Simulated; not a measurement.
B2W:

```
W B
1.0
     3.02000    0.00000    0.00000
    -1.51000    2.61540    0.00000
     0.00000    0.00000    3.05000
W B
1 2
Direct
  0.00000 0.00000 0.00000
  0.66667 0.33333 0.50000
  0.33333 0.66667 0.50000
```

- Program: an electronic-structure code
- Task: relaxation of cell and atoms
- Functional: BLYP
- Dispersion: D3(BJ)
- Potentials or basis: built-in PAW
- Cutoff: 420 eV (not typed: the program's choice for these potentials)
- k mesh: 10 × 10 × 9
- Occupations: fermi-dirac, width 0.05 eV
- Spin: no spin polarisation

At the start: volume 8.03 Å³/atom.

**Question.** How do energy, volume and symmetry change on relaxing?

**Answer.** It ends after 10 steps and the volume is 8.67 Å³/atom (+8.0 %); space group P6/mmm (No. 191, to 0.05 Å).

The path:
```csv
step,energy change (eV),largest force (eV/Å),volume (Å³)
1,0.0000,0.0000,24.09
2,-0.2056,0.0000,25.58
3,-0.2597,0.0000,25.99
4,-0.2761,0.0000,25.78
5,-0.2773,0.0000,25.96
6,-0.2773,0.0000,25.97
7,-0.2852,0.0000,25.97
8,-0.2853,0.0000,26.00
9,-0.2853,0.0000,26.01
10,-0.2854,0.0000,26.01
```

Final structure:
```
W B
1.0
     2.96695    0.00000    0.00000
    -1.48348    2.56946    0.00000
     0.00000    0.00000    3.41161
W B
1 2
Cartesian
  0.0000 0.0000 0.0000
  1.4835 0.8565 1.7058
  0.0000 1.7130 1.7058
```

Caveat: the plane-wave basis is chosen anew once the cell has moved, so the energies of steps on either side of that aren't comparable; pairwise dispersion overbinds metals, which lowers pressure and volume; the PAW data sets come from PBE, with cores solved anew for the run's functional, which leaves a small shift of forces and pressure.

Run time: a run of the BLYP+D3(BJ) cell relaxation behind this (3 atoms in its input) took 13 s (wall time) on one thread of Intel Xeon at 2.3 GHz, with a peak memory of 0.35 GiB. Launch command: `dft run input.yaml --threads 1 --pin off --max-ram 3584MiB --backend cpu --events-out ev --progress --plain --runs-dir out`. The host was shared, and the program was a development build.
